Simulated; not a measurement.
# SnP: straining the crystal, a shear that moves c along a

Aim: apply a shear that moves c along a to SnP from +0 to +6 %, where the cell is held and the atoms relax, and follow energy, stress and any gap.

Program: an electronic-structure code. Level of theory: DFT PBE, scalar-relativistic, plane waves, PAW. These are calculated values, not measurements.

2 further runs of the same task are left out: 2 set aside as unsound or not needed.

**1. The structure to begin with**

Symmetry: I4mm, No. 107, tetragonal system. The conventional cell has a = 3.866 Å, b = 3.866 Å, c = 6.104 Å, α = 90.00°, β = 90.00°, γ = 90.00°. Sn (site symmetry 4mm) has 5 P at 2.64 to 2.77 Å as nearest neighbours. P (site symmetry 4mm) is surrounded by 5 Sn at 2.64 to 2.77 Å.

As a file:

```cif
data_structure
_symmetry_space_group_name_H-M 'P 1'
_symmetry_Int_Tables_number 1
_cell_length_a 3.8658
_cell_length_b 3.8658
_cell_length_c 6.1044
_cell_angle_alpha 90.000
_cell_angle_beta 90.000
_cell_angle_gamma 90.000
_cell_volume 91.23
loop_
_atom_site_label
_atom_site_type_symbol
_atom_site_fract_x
_atom_site_fract_y
_atom_site_fract_z
_atom_site_occupancy
Sn1 Sn 0.50000 0.50000 0.49817 1
Sn2 Sn 0.00000 0.00000 0.99817 1
P1 P 0.00000 0.00000 0.42983 1
P2 P 0.50000 0.50000 0.92983 1
```

The unstrained cell comes from an earlier run at this level (4 atoms, E(σ→0) -13559.8766 eV, gap none (metal)).

**2. The cell strained by +2.0 %**

The input, input.yaml:

```yaml
crystal:
  lattice:
    - [3.8657891399, 0.0, 0.0]
    - [0.0, 3.8657891399, 0.0]
    - [0.122088591, 0.0, 6.1044295488]
  atoms:
    - { symbol: Sn, position: [0.5, 0.5, 0.4981662284] }
    - { symbol: Sn, position: [0.0, 0.0, 0.9981662284] }
    - { symbol: P, position: [0.0, 0.0, 0.4298337716] }
    - { symbol: P, position: [0.5, 0.5, 0.9298337716] }
basis:
  ecutwfc: 420
kpoints:
  mp_grid: { grid: [12, 12, 8] }
hamiltonian:
  xc: pbe
scf:
  occupations: { method: gaussian, width: 0.1 }
output:
  forces: true
  stress: true
  eigenvalues: true
relax:
  adjacent_minimum: "off"
  f_tol: 0.008
  max_steps: 40
```

Log (excerpt; [...] marks lines left out):

```text
Warning: output.stress: scf.convergence.dr2_threshold = 6.4e-8 eV (the default of a walk held to its f_tol) is looser than the 4e-10 eV advised for a printed stress (1e-10 eV for each atom of the cell: 4). What an SCF threshold leaves in a stress goes as its square root, and in the free [...]
Warning: RAYON_NUM_THREADS=1 ignored (pool sized by the plan → 1); use --threads N
[...]
Pseudopotentials: kind: paw
Pseudopotential: Sn, paw, valence charge 14, recommended cutoff 420 eV (normal), Sn.paw
Pseudopotential: P, paw, valence charge 5, recommended cutoff 420 eV (normal), P.paw
Functional definition: PBE
[...]
Crystal: 4 atoms, lattice volume = 91.227 Å³
Basis set: ecut = 420 eV, 1801 PW (Γ), exchange–correlation on 54×54×90 points (8 copies of the dense FFT grid, shifted against one another)
Bands: 23, of which v1, the nominal top of the filled ones, is band 19 counted from 1 (18 counted from 0)
Symmetry: 4 space group operations
Space group: Cm (ITA 8), of the structure as read, at distance tolerance 4.5e-5 Å
k-points: 350 of 1152 (time reversal used)
[...]
SCF iter   1: F=—  HF=-13559.879065 eV  |F-HF|=—  |Δ(HF+E_count)|=         —  Δρ=1.75e-3  dr2=3.21e-3  ethr=1.77e-3  ⟨swp⟩=7.3  Hψ=42478  notcnv=0
[...]
relax step   1: F+E_penalty+E_count = -13559.87639421 eV  Δ(F+E_penalty+E_count) = +0.000e0 eV  max|allowed force component| = 2.180e-2 eV/Å  Δτ_max = 0.0000 Å  (6 SCF iters, dr2 threshold 1.60e-6 eV, accepted)
[...]
relax step   2: F+E_penalty+E_count = -13559.87654349 eV  Δ(F+E_penalty+E_count) = -1.493e-4 eV  max|allowed force component| = 2.192e-3 eV/Å  Δτ_max = 0.0031 Å  (4 SCF iters, accepted)
SCF converged after 4 iterations
Free energy (F): -13559.876543 eV
[...]
E sigma→0 (E₀):  -13559.873506 eV
Entropy (-TS):   -0.006074 eV (-1.518 meV/atom)
Fermi energy:    9.468012 eV
[...]
--- Forces (eV/Å), atoms counted from 1 ---
  atom   1  Sn     0.00218652    -0.00000000    -0.00142404
  atom   2  Sn     0.00218652    -0.00000000    -0.00142404
  atom   3  P     -0.00219719     0.00000000     0.00142005
  atom   4  P     -0.00219719     0.00000000     0.00142005
[...]
--- Stress (GPa, compression-positive) ---
       -0.113108       0.000000      -0.528286
        0.000000      -0.093044       0.000000
       -0.528286       0.000000       0.114642
  P = ⅓ Tr σ = -0.0305 GPa (-0.305 kbar)
--- Band table (eV; the first three rows and the last of 350) ---
  k-point 0: bands = ["-12.1286", "-12.0995", "-12.0963", "-12.0895", "-12.0784", "-12.0692", "-12.0687", "-12.0686", "-12.0404", "-12.0403", "-3.4264", "-1.1920", "2.5563", "6.1369", "6.4173", "6.4208", "7.3543", "7.9760", "7.9905", "8.5006", "12.3957", "13.2761", "14.1676"]
[...]
--- Relaxed structure (2 steps of the walk, 2 accepted, 0 SCFs on fresh bases) ---
  F+E_penalty+E_count = -13559.87654349 eV   max|allowed force component| = 2.192e-3 eV/Å
  atoms:
    - { symbol: Sn, position: [0.5007623569107028, 0.5, 0.49829045394303284] }
    - { symbol: Sn, position: [0.0007623569107028522, -4.355700938888802e-20, 0.9982904539430328] }
    - { symbol: P, position: [-0.0007623569107028504, 4.355700938888802e-20, 0.4297095460569673] }
    - { symbol: P, position: [0.4992376430892971, 0.5, 0.9297095460569673] }
```

Run time: 2.7 min. Hardware: 1 thread of an Arm CPU, shared host; peak memory 0.83 GiB.

The steps of the relaxation:

```csv
step,E - E(step 1) (eV/cell),largest force component (eV/Å)
1,0.0000,0.0218
2,-0.0001,0.0022
```

Step 1 is the start.

The cell is held at each strain. Atoms start from the nearest strain of the same sign that is done.

**3. The cell strained by +4.0 %**

The input, input.yaml:

```yaml
crystal:
  lattice:
    - [3.8657891399, 0.0, 0.0]
    - [0.0, 3.8657891399, 0.0]
    - [0.244177182, 0.0, 6.1044295488]
  atoms:
    - { symbol: Sn, position: [0.5007623569, 0.5, 0.4982904539] }
    - { symbol: Sn, position: [0.0007623569, 0.0, 0.9982904539] }
    - { symbol: P, position: [-0.0007623569, 0.0, 0.4297095461] }
    - { symbol: P, position: [0.4992376431, 0.5, 0.9297095461] }
basis:
  ecutwfc: 420
kpoints:
  mp_grid: { grid: [12, 12, 8] }
hamiltonian:
  xc: pbe
scf:
  occupations: { method: gaussian, width: 0.1 }
output:
  forces: true
  stress: true
  eigenvalues: true
relax:
  adjacent_minimum: "off"
  f_tol: 0.008
  max_steps: 40
```

Log (excerpt; [...] marks lines left out):

```text
Warning: output.stress: scf.convergence.dr2_threshold = 6.4e-8 eV (the default of a walk held to its f_tol) is looser than the 4e-10 eV advised for a printed stress (1e-10 eV for each atom of the cell: 4). What an SCF threshold leaves in a stress goes as its square root, and in the free [...]
Warning: RAYON_NUM_THREADS=1 ignored (pool sized by the plan → 1); use --threads N
[...]
[... 4 set-up lines as earlier in the session ...]
[...]
Crystal: 4 atoms, lattice volume = 91.227 Å³
Basis set: ecut = 420 eV, 1807 PW (Γ), exchange–correlation on 54×54×90 points (8 copies of the dense FFT grid, shifted against one another)
Bands: 23, of which v1, the nominal top of the filled ones, is band 19 counted from 1 (18 counted from 0)
[... 2 set-up lines as earlier in the session ...]
[...]
E sigma→0 (E₀):  -13559.864514 eV
Entropy (-TS):   -0.006458 eV (-1.615 meV/atom)
Fermi energy:    9.470267 eV
[...]
--- Forces (eV/Å), atoms counted from 1 ---
  atom   1  Sn     0.00275423    -0.00000000    -0.00099107
  atom   2  Sn     0.00275423    -0.00000000    -0.00099107
  atom   3  P     -0.00276726     0.00000000     0.00098707
  atom   4  P     -0.00276726     0.00000000     0.00098707
[...]
--- Stress (GPa, compression-positive) ---
       -0.099321       0.000000      -1.013666
        0.000000      -0.020824       0.000000
       -1.013666       0.000000       0.158662
  P = ⅓ Tr σ = 0.0128 GPa (0.128 kbar)
--- Band table (eV; the first three rows and the last of 350) ---
[... band rows left out ...]
[...]
--- Relaxed structure (2 steps of the walk, 2 accepted, 0 SCFs on fresh bases) ---
  F+E_penalty+E_count = -13559.86774318 eV   max|allowed force component| = 2.761e-3 eV/Å
  atoms:
    - { symbol: Sn, position: [0.5016553747332204, 0.5, 0.4984024855490996] }
    - { symbol: Sn, position: [0.0016553747332202773, -3.928148328074037e-20, 0.9984024855490997] }
    - { symbol: P, position: [-0.0016553747332202738, 3.928148328074037e-20, 0.4295975144509004] }
    - { symbol: P, position: [0.49834462526677964, 0.5, 0.9295975144509004] }
```

Wall time 2.6 min (1 thread of an Arm CPU, shared host); peak memory 0.83 GiB.

Relaxation path:

```
step  E - E(step 1) (eV/cell)  largest force component (eV/Å)
   1                   0.0000                          0.0256
   2                  -0.0002                          0.0028
```

Step 1 is the start.

**4. At +6.0 %**

The input, input.yaml:

```yaml
crystal:
  lattice:
    - [3.8657891399, 0.0, 0.0]
    - [0.0, 3.8657891399, 0.0]
    - [0.3662657729, 0.0, 6.1044295488]
  atoms:
    - { symbol: Sn, position: [0.5016553747, 0.5, 0.4984024855] }
    - { symbol: Sn, position: [0.0016553747, 0.0, 0.9984024855] }
    - { symbol: P, position: [-0.0016553747, 0.0, 0.4295975145] }
    - { symbol: P, position: [0.4983446253, 0.5, 0.9295975145] }
basis:
  ecutwfc: 420
kpoints:
  mp_grid: { grid: [12, 12, 8] }
hamiltonian:
  xc: pbe
scf:
  occupations: { method: gaussian, width: 0.1 }
output:
  forces: true
  stress: true
  eigenvalues: true
relax:
  adjacent_minimum: "off"
  f_tol: 0.008
  max_steps: 40
```

Log (excerpt; [...] marks lines left out):

```text
Warning: output.stress: scf.convergence.dr2_threshold = 6.4e-8 eV (the default of a walk held to its f_tol) is looser than the 4e-10 eV advised for a printed stress (1e-10 eV for each atom of the cell: 4). What an SCF threshold leaves in a stress goes as its square root, and in the free [...]
Warning: RAYON_NUM_THREADS=1 ignored (pool sized by the plan → 1); use --threads N
[...]
[... 4 set-up lines as earlier in the session ...]
[...]
Crystal: 4 atoms, lattice volume = 91.227 Å³
Basis set: ecut = 420 eV, 1787 PW (Γ), exchange–correlation on 54×54×90 points (8 copies of the dense FFT grid, shifted against one another)
Bands: 23, of which v1, the nominal top of the filled ones, is band 19 counted from 1 (18 counted from 0)
[... 2 set-up lines as earlier in the session ...]
[...]
E sigma→0 (E₀):  -13559.850247 eV
Entropy (-TS):   -0.006964 eV (-1.741 meV/atom)
Fermi energy:    9.474160 eV
[...]
--- Forces (eV/Å), atoms counted from 1 ---
  atom   1  Sn     0.00327920    -0.00000000    -0.00240514
  atom   2  Sn     0.00327920    -0.00000000    -0.00240514
  atom   3  P     -0.00329241     0.00000000     0.00239735
  atom   4  P     -0.00329241     0.00000000     0.00239735
[...]
--- Stress (GPa, compression-positive) ---
       -0.084005       0.000000      -1.446899
        0.000000       0.111069       0.000000
       -1.446898       0.000000       0.242307
  P = ⅓ Tr σ = 0.0898 GPa (0.898 kbar)
--- Band table (eV; the first three rows and the last of 350) ---
[... band rows left out ...]
[...]
--- Relaxed structure (2 steps of the walk, 2 accepted, 0 SCFs on fresh bases) ---
  F+E_penalty+E_count = -13559.85372869 eV   max|allowed force component| = 3.286e-3 eV/Å
  atoms:
    - { symbol: Sn, position: [0.5026127633667189, 0.5, 0.4986401802949898] }
    - { symbol: Sn, position: [0.0026127633667187983, -8.334255712872924e-20, 0.9986401802949897] }
    - { symbol: P, position: [-0.0026127633667187913, 8.334255712872924e-20, 0.42935981970501025] }
    - { symbol: P, position: [0.49738723663328116, 0.5, 0.9293598197050105] }
```

It took 2.6 min on 1 thread of an Arm CPU, shared host; peak memory 0.83 GiB.

Relaxation path:

```csv
step,energy from step 1 (eV/cell),largest force component (eV/Å)
1,0.0000,0.0281
2,-0.0003,0.0033
```

Step 1 is the start.

**5. All strains together**

```csv
strain (%),ΔE (meV/atom),a (Å),b (Å),c (Å),σxx,σyy,σzz,σyz,σxz,σxy
+0.0,0.0,3.866,3.866,6.104,-0.11,-0.11,0.05,0.00,0.00,0.00
+2.0,0.8,3.866,3.866,6.106,-0.11,-0.09,0.11,0.00,-0.53,0.00
+4.0,3.0,3.866,3.866,6.109,-0.10,-0.02,0.16,0.00,-1.01,0.00
+6.0,6.6,3.866,3.866,6.115,-0.08,0.11,0.24,0.00,-1.45,0.00
```

ΔE is over the unstrained cell. Stress in GPa, positive in compression, on the Cartesian axes of the input. 

**6. Results**

```
                                  quantity                   value
                       largest energy cost  6.6 meV/atom at +6.0 %
(1/V) d²E/dε², parabola through all points                  25 GPa
```

In words: A parabola through all points has a curvature of 25 GPa, a rough value of the shear constant of this plane and direction. On this cell's mesh the unstrained reference holds a stress of up to 0.11 GPa.
